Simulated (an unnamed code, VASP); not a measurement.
**Cross-check of KTaO3 (Pm-3m) between VASP and the unnamed code**

Aim: how closely do two programs agree when they are given the same cell, functional and k mesh? The cell is taken from a series of runs on this material, whose earlier steps may have relaxed, scaled, displaced or heated it; both programs get it as it stands.

Program: the unnamed code. Level of theory: plane waves, with VASP 6.6.1 beside it; PBEsol. Results are calculated unless marked as measured.

## Step 1: Set-up

The structure is cubic, space group Pm-3m (No. 221). The conventional cell has a = 3.995 Å, b = 3.995 Å, c = 3.995 Å, α = 90.00°, β = 90.00°, γ = 90.00°. Nearest to K lie 12 O at 2.82 Å. Nearest to Ta lie 6 O at 2.00 Å. O has 2 Ta at 2.00 Å and 4 K at 2.82 Å nearest. Farther neighbours and most contacts between anions are not listed.

## Step 2: unnamed code: relaxation of cell and atoms, PBEsol

The unnamed code runs on its default PAW (the set named soft_2) files.

The relaxed volume is the usual yardstick between codes: in a stiff, nearly cubic crystal its relative difference is about their pressure difference at one cell divided by the bulk modulus.

Input file input.yaml:

```yaml
crystal:
  lattice:
    - [3.9948814, 0.0, 0.0]
    - [0.0, 3.9948814, 0.0]
    - [0.0, 0.0, 3.9948814]
  atoms:
    - { symbol: K, position: [0.5, 0.5, 0.5] }
    - { symbol: Ta, position: [0.0, 0.0, 0.0] }
    - { symbol: O, position: [0.0, 0.5, 0.0] }
    - { symbol: O, position: [0.0, 0.0, 0.5] }
    - { symbol: O, position: [0.5, 0.0, 0.0] }
basis:
  ecutwfc: 420
  xc_grid: 2
hamiltonian:
  xc: pbesol
kpoints:
  mp_grid: { grid: [7, 7, 7] }
scf:
  occupations: { method: fixed }
  max_iter: 100
relax:
  f_tol: 0.005
  max_steps: 60
  cell: {}
output:
  forces: true
  stress: true
checkpoint:
  write: "../cell.run"
  compress: false
  write_wavefunctions: false
  write_every: 100000
```

Run with:

```console
dft run input.yaml --threads 8 --pin off --max-ram 14131MiB --backend cpu --events-out ev --progress --plain --runs-dir out
```

Numbers of over 12 decimals in the logs are rounded to 6 here.

The program printed:

```text
Engine: dft, aarch64-unknown-linux-gnu
Pseudopotentials: kind: paw
Pseudopotential: K, paw, valence charge 9, recommended cutoff 420 eV (normal), K.paw
Pseudopotential: Ta, paw, valence charge 13, recommended cutoff 420 eV (normal), Ta.paw
Pseudopotential: O, paw, valence charge 6, recommended cutoff 420 eV (normal), O.paw
Functional definition: PBEsol
  exchange = pbesol_x
  correlation = pbesol_c
Crystal: 5 atoms, lattice volume = 63.755 Å³
Basis set: ecut = 420 eV, 1237 PW (Γ), exchange–correlation on 54×54×54 points (8 copies of the dense FFT grid, shifted against one another)
Bands: 25, of which v1, the nominal top of the filled ones, is band 20 counted from 1 (19 counted from 0)
Symmetry: 48 space group operations
Space group: Pm-3m (ITA 221), of the structure as read, at distance tolerance 4.0e-5 Å
k-points: 20 of 343
Non-local potential: K, projectors of the file, l = 0: 3, l = 1: 2, l = 2: 2
Non-local potential: Ta, projectors of the file, l = 0: 3, l = 1: 2, l = 2: 2, l = 3: 1
Non-local potential: O, projectors of the file, l = 0: 2, l = 1: 2, l = 2: 1
PAW form: soft (Blöchl's): semilocal exchange-correlation on the pseudo side does not see the compensation charge
PAW frozen core: K, regenerated for the run's functional, and the local potential with it (the file was generated under x = pbe(κ = 0.804, μ = 0.219515), c = pbe(β = 0.066725))
PAW frozen core: Ta, regenerated for the run's functional, and the local potential with it (the file was generated under x = pbe(κ = 0.804, μ = 0.219515), c = pbe(β = 0.066725))
PAW frozen core: O, regenerated for the run's functional, and the local potential with it (the file was generated under x = pbe(κ = 0.804, μ = 0.219515), c = pbe(β = 0.066725))
PAW one-centre angular grid: K, 110 points (default); XC on 64 Gauss nodes
PAW one-centre angular grid: Ta, 590 points (default); XC on 64 Gauss nodes
PAW one-centre angular grid: O, 110 points (default); XC on 64 Gauss nodes
Initial density: superposition of atomic densities (neutral atoms: chi_scale 0, normalization atom), corrected by the library's trained network
Initial wavefunctions: pseudopotential atomic-orbital guess
Functional: x = pbesol(κ = 0.804, μ = 0.123457), c = pbesol(β = 0.046)
SCF iter   1: F=—  HF=-13011.109195 eV  |F-HF|=—  |Δ(HF+E_count)|=         —  Δρ=1.73e-2  dr2=1.66e-1  ethr=1.77e-3  ⟨swp⟩=4.6  Hψ=2111  notcnv=0  defer=50
preconditioner: auto → Resta (q_TF=auto, 2.524 Å⁻¹)  ε∞=4.8  [insulator: Δε(μ)=1.912 eV  Ē_g=12.999 eV  n_scr=18 (ndim 8)  ℏωp=25.5 eV  f_vac=0.012  ε∞_Penn≈4.8]
SCF iter   2: F=—  HF=-13011.072784 eV  |F-HF|=—  |Δ(HF+E_count)|=   3.64e-2  Δρ=4.73e-3  dr2=1.04e-2  ethr=4.14e-4  ⟨swp⟩=2.0  Hψ=928  notcnv=0  defer=51
SCF iter   3: F=—  HF=-13011.070495 eV  |F-HF|=—  |Δ(HF+E_count)|=   2.29e-3  Δρ=1.29e-3  dr2=8.28e-4  ethr=2.59e-5  ⟨swp⟩=2.0  Hψ=778  notcnv=0  defer=53
SCF iter   4: F=—  HF=-13011.070497 eV  |F-HF|=—  |Δ(HF+E_count)|=   1.67e-6  Δρ=2.02e-4  dr2=2.44e-5  ethr=2.07e-6  ⟨swp⟩=2.0  Hψ=847  notcnv=0  defer=53
SCF iter   5: F=—  HF=-13011.070000 eV  |F-HF|=—  |Δ(HF+E_count)|=   4.97e-4  Δρ=3.80e-5  dr2=1.67e-6  ethr=6.10e-8  ⟨swp⟩=2.5  Hψ=930  notcnv=0  defer=25
SCF iter   6: F=—  HF=-13011.070000 eV  |F-HF|=—  |Δ(HF+E_count)|=   2.73e-7  Δρ=1.59e-5  dr2=2.31e-7  ethr=4.18e-9  ⟨swp⟩=2.6  Hψ=865  notcnv=0  defer=25
SCF iter   7: F=-13011.070000 eV  HF=-13011.070000 eV  |F-HF|=3.49e-10  |Δ(HF+E_count)|=   7.75e-8  Δρ=2.65e-6  dr2=3.57e-9  ethr=2.50e-10  ⟨swp⟩=4.3  Hψ=1691  notcnv=0
SCF 1 converged in 7 iterations: F = -13011.070000 eV  dr2 = 3.57e-9
  greatest PAW one-centre occupation: 1.000 electrons in one spin orbital (limit 2), on the Ta atom at site 1 (counted from 0), in its partial waves of l = 0
relax step   1: F+E_penalty+E_count = -13011.07000045 eV  Δ(F+E_penalty+E_count) = +0.000e0 eV  max|allowed force component| = 1.218e-28 eV/Å  Δτ_max = 0.0000 Å  P = -1.439 GPa  Ω = 63.755 Å³  (7 SCF iters, dr2 threshold 1.00e-7 eV, accepted)
[...]
relax step   2: F+E_penalty+E_count = -13011.07397072 eV  Δ(F+E_penalty+E_count) = -3.970e-3 eV  max|allowed force component| = 2.514e-29 eV/Å  Δτ_max = 0.0000 Å  P = +0.370 GPa  Ω = 63.199 Å³  energy of the carried Pulay correction = +2.094e-3 eV  (5 SCF iters, dr2 threshold 5.00e-7 eV, accepted)
[...]
relax step   3: F+E_penalty+E_count = -13011.07367271 eV  Δ(F+E_penalty+E_count) = +2.980e-4 eV  max|allowed force component| = 2.787e-30 eV/Å  Δτ_max = 0.0000 Å  P = -0.004 GPa  Ω = 63.312 Å³  energy of the carried Pulay correction = +1.668e-3 eV  (4 SCF iters, dr2 threshold 3.42e-7 eV, accepted)
[...]
relax step   4: F+E_penalty+E_count = -13011.07209766 eV  Δ(F+E_penalty+E_count) = +1.575e-3 eV  max|allowed force component| = 5.101e-30 eV/Å  Δτ_max = 0.0000 Å  P = -0.049 GPa  Ω = 63.312 Å³  stress off target by 4.87e-2 GPa  SCF on the basis re-selected at this cell (its energy is not comparable with the rows above)  (6 SCF iters)
basis re-selected at this cell: Δ(F+E_penalty+E_count) = +1.575e-3 eV, ΔP = -0.045 GPa vs the last step (what re-selecting the basis moved, of the pressure what is left beyond the Pulay correction that the steps carried, after the strain that the cell walked since its last selection, with what the two solves' SCF thresholds leave and, on support functions, any second-order correction that the steps lacked; it is no m [...]
SCF converged after 6 iterations
Free energy (F): -13011.072098 eV
Harris-Foulkes:  -13011.072098 eV  (|F-HF|=7.28e-12)
Internal energy: -13011.072098 eV  (E = F + TS)
E sigma→0 (E₀):  -13011.072098 eV
Fermi energy:    8.614593 eV
--- Per-component energies (eV) ---
  E_band       = -254.920608
  E_kinetic    = 1143.196152
  E_local      = -2218.289110  (includes V_loc(G=0)·N_el)
  E_nonlocal   = 175.030903
  E_hartree    = 772.693025
  E_xc         = -569.359401
  E_vxc        = -648.450225  (∫ρ·V_xc dr)
  E_paw        = -9491.541781  (= ΣΔE_a)
  E_vpaw       = -251.801822  (= ΣTr[D̂ρ^β])
  E_aug_tail   = 0.007377  (compensation charges beyond the density's cutoff)
  E_ewald      = -2823.236658
  E_core_change = 0.427395  (= ΣΔE_core)
  E_smearing   = -0.000000  (= −TS)
  E_closure    = 0.000000  (closes the sum)
  Σ components = -13011.072098   (vs F -13011.072098, Δ=0.00e0)
--- Forces (eV/Å), atoms counted from 1 ---
  atom   1  K     -0.00000000     0.00000000    -0.00000000
  atom   2  Ta     0.00000000     0.00000000     0.00000000
  atom   3  O     -0.00000000     0.00000000     0.00000000
  atom   4  O     -0.00000000    -0.00000000    -0.00000000
  atom   5  O      0.00000000     0.00000000    -0.00000000
  max |Σ_I F_I| component: 4.98e-30 eV/Å
--- Stress (GPa, compression-positive) ---
       -0.048722       0.000000      -0.000000
        0.000000      -0.048722       0.000000
       -0.000000       0.000000      -0.048722
  P = ⅓ Tr σ = -0.0487 GPa (-0.487 kbar)
--- Relaxed structure (3 steps of the walk, 3 accepted, 1 SCFs on fresh bases) ---
  F+E_penalty+E_count = -13011.07209766 eV   max|allowed force component| = 5.101e-30 eV/Å   (the final SCF, on the basis selected at the relaxed cell)
  cell:  # Å, volume = 63.3121 Å³
    - [3.985617, 0, 0]
    - [0, 3.985617, 0]
    - [0, 0, 3.985617]
  atoms:
    - { symbol: K, position: [0.5, 0.5, 0.5] }
    - { symbol: Ta, position: [0, 0, 0] }
    - { symbol: O, position: [0, 0.5, 0] }
    - { symbol: O, position: [0, 0, 0.5] }
    - { symbol: O, position: [0.5, 0, 0] }
```

Elapsed: 2.6 s, on 8 threads of Arm Neoverse N1, shared host; peak memory 0.4 GiB.

## Step 3: VASP: relaxation of cell and atoms, PBEsol

The same cell, functional and mesh now go to VASP, with its own data sets.

Lines of VASP's logs that name or quote its potential files are left out.

Input file INCAR:

```
SYSTEM = KTaO3
PREC = Accurate
ENCUT = 600
EDIFF = 1E-07
NELM = 120
ISMEAR = 0
SIGMA = 0.01
LREAL = .FALSE.
ALGO = Normal
GGA = PS
NBANDS = 25
LASPH = .TRUE.
LORBIT = 11
LWAVE = .FALSE.
LCHARG = .FALSE.
ISIF = 3
IBRION = 2
NSW = 80
EDIFFG = -0.005
GGA_COMPAT = .FALSE.
NELMIN = 4
EFERMI = MIDGAP
KPAR = 2
```

Input file POSCAR:

```
KTaO3
1.0
    3.9948810000      0.0000000000      0.0000000000
    0.0000000000      3.9948810000      0.0000000000
    0.0000000000      0.0000000000      3.9948810000
K Ta O
1 1 3
Direct
    0.5000001252      0.5000001252      0.5000001252
    0.0000001252      0.0000001252      0.0000001252
    0.0000001252      0.5000001252      0.0000001252
    0.0000001252      0.0000001252      0.5000001252
    0.5000001252      0.0000001252      0.0000001252
```

Input file KPOINTS:

```
Automatic mesh
0
Gamma
7 7 7
0 0 0
```

The projector-augmented-wave data sets are K_sv, Ta_pv and O (PBE family, release 64).

Run with:

```console
mpirun -np 2 vasp_std
```

The program printed:

```text
[banner, memory and clock lines left out]
running    2 mpi-ranks, on    1 nodes
 distrk:  each k-point on    1 cores,    2 groups
 distr:  one band on    1 cores,    1 groups

 POSCAR found type information on POSCAR K TaO
 POSCAR found :  3 types and       5 ions
|                                                                             |
|               ----> ADVICE to this user running VASP <----                  |
|                                                                             |
|     You enforced a specific xc type in the INCAR file but a different       |
|     [... a line on the potential file left out ...]
|     I HOPE YOU KNOW WHAT YOU ARE DOING!                                     |
|                                                                             |

 LDA part: xc-table for (Slater+PW92), standard interpolation
 POSCAR, INCAR and KPOINTS ok, starting setup
 FFT: planning ... GRIDC
 FFT: planning ... GRID_SOFT
 FFT: planning ... GRID
 WAVECAR not read
 entering main loop
       N       E                     dE             d eps       ncg     rms          rms(c)
DAV:   1     0.342469516081E+03    0.34247E+03   -0.22712E+04  1000   0.169E+03
DAV:   2    -0.304221171427E+02   -0.37289E+03   -0.36348E+03  1177   0.449E+02
DAV:   3    -0.498961850339E+02   -0.19474E+02   -0.19408E+02  1325   0.100E+02
DAV:   4    -0.507466729971E+02   -0.85049E+00   -0.84963E+00  1680   0.128E+01
DAV:   5    -0.507539131501E+02   -0.72402E-02   -0.72395E-02  1333   0.100E+00    0.335E+01
DAV:   6    -0.431802425574E+02    0.75737E+01   -0.35911E+01  1348   0.407E+01    0.134E+01
DAV:   7    -0.430104230406E+02    0.16982E+00   -0.21701E+00  1280   0.924E+00    0.908E+00
DAV:   8    -0.429428803206E+02    0.67543E-01   -0.40713E-01  1347   0.537E+00    0.225E+00
DAV:   9    -0.429292992159E+02    0.13581E-01   -0.33371E-02  1288   0.142E+00    0.307E-01
DAV:  10    -0.429280132891E+02    0.12859E-02   -0.11013E-02  1415   0.706E-01    0.589E-02
DAV:  11    -0.429280299561E+02   -0.16667E-04   -0.69731E-04  1350   0.172E-01    0.276E-02
DAV:  12    -0.429280500197E+02   -0.20064E-04   -0.42041E-05  1504   0.553E-02    0.623E-03
DAV:  13    -0.429280490656E+02    0.95409E-06   -0.44695E-06  1294   0.182E-02    0.554E-03
DAV:  14    -0.429280489825E+02    0.83144E-07   -0.13361E-06  1368   0.713E-03    0.242E-03
DAV:  15    -0.429280489548E+02    0.27702E-07   -0.14528E-07  1014   0.286E-03
   1 F= -.42928049E+02 E0= -.42928049E+02  d E =-.429280E+02
 curvature:   0.00 expect dE= 0.000E+00 dE for cont linesearch  0.000E+00
 trial: gam= 0.00000 g(F)=  0.000E+00 g(S)=  0.348E-02 ort = 0.000E+00 (trialstep = 0.100E+01)
 search vector abs. value=  0.348E-02
 bond charge predicted
       N       E                     dE             d eps       ncg     rms          rms(c)
DAV:   1    -0.429486716729E+02   -0.20623E-01   -0.60383E-01  1167   0.706E+00    0.134E+00
DAV:   2    -0.429312480543E+02    0.17424E-01   -0.57964E-02  1147   0.170E+00    0.623E-01
DAV:   3    -0.429277325594E+02    0.35155E-02   -0.62758E-03  1412   0.731E-01    0.212E-01
DAV:   4    -0.429274192249E+02    0.31333E-03   -0.21353E-03  1482   0.284E-01    0.123E-01
DAV:   5    -0.429274712441E+02   -0.52019E-04   -0.13880E-04  1661   0.719E-02    0.307E-02
DAV:   6    -0.429274801896E+02   -0.89455E-05   -0.36972E-05  1596   0.381E-02    0.108E-02
DAV:   7    -0.429274827092E+02   -0.25196E-05   -0.20245E-06  1413   0.865E-03    0.152E-03
DAV:   8    -0.429274829834E+02   -0.27415E-06   -0.55921E-08  1009   0.183E-03    0.514E-04
DAV:   9    -0.429274829453E+02    0.38092E-07   -0.99561E-09   848   0.657E-04
   2 F= -.42927483E+02 E0= -.42927483E+02  d E =0.566010E-03
 trial-energy change:    0.000566  1 .order    0.000588   -0.003482    0.004658
 step:   0.4317(harm=  0.4278)  dis= 0.00000  next Energy=   -42.928802 (dE=-0.753E-03)
 bond charge predicted
       N       E                     dE             d eps       ncg     rms          rms(c)
DAV:   1    -0.429356508948E+02   -0.81679E-02   -0.19513E-01  1188   0.402E+00    0.762E-01
DAV:   2    -0.429300506945E+02    0.56002E-02   -0.18755E-02  1125   0.965E-01    0.356E-01
DAV:   3    -0.429289130072E+02    0.11377E-02   -0.20068E-03  1402   0.415E-01    0.128E-01
DAV:   4    -0.429287994450E+02    0.11356E-03   -0.74585E-04  1473   0.165E-01    0.738E-02
DAV:   5    -0.429288063027E+02   -0.68576E-05   -0.43002E-05  1643   0.402E-02    0.201E-02
DAV:   6    -0.429288051087E+02    0.11940E-05   -0.13112E-05  1628   0.223E-02    0.591E-03
DAV:   7    -0.429288044925E+02    0.61616E-06   -0.49138E-07  1318   0.473E-03    0.101E-03
DAV:   8    -0.429288043044E+02    0.18817E-06   -0.14844E-08   907   0.991E-04    0.399E-04
DAV:   9    -0.429288043384E+02   -0.34054E-07   -0.47641E-09   660   0.427E-04
   3 F= -.42928804E+02 E0= -.42928804E+02  d E =-.755384E-03
 curvature:  -0.21 expect dE=-0.115E-08 dE for cont linesearch -0.115E-08
 trial: gam= 0.00000 g(F)=  0.143E-47 g(S)=  0.539E-08 ort =-0.433E-05 (trialstep = 0.886E+00)
 search vector abs. value=  0.549E-08
 reached required accuracy - stopping structural energy minimisation
```

[end of part 1 of 2]

[Lines on the potential files, build, host, timing and source positions are cut from VASP's logs without a mark.]

[Logs are printed without paths, hosts, clocks, repeated set-up lines and the standing remarks that a program may print on its own settings, such as how far it seeks lower states.]

[Hosts, paths, dates, database ids (printed as entryN), source tags and the programs' standing remarks are cut or masked in the printed files.]

[VASP runs that did not converge can be left out without a line of their own.]
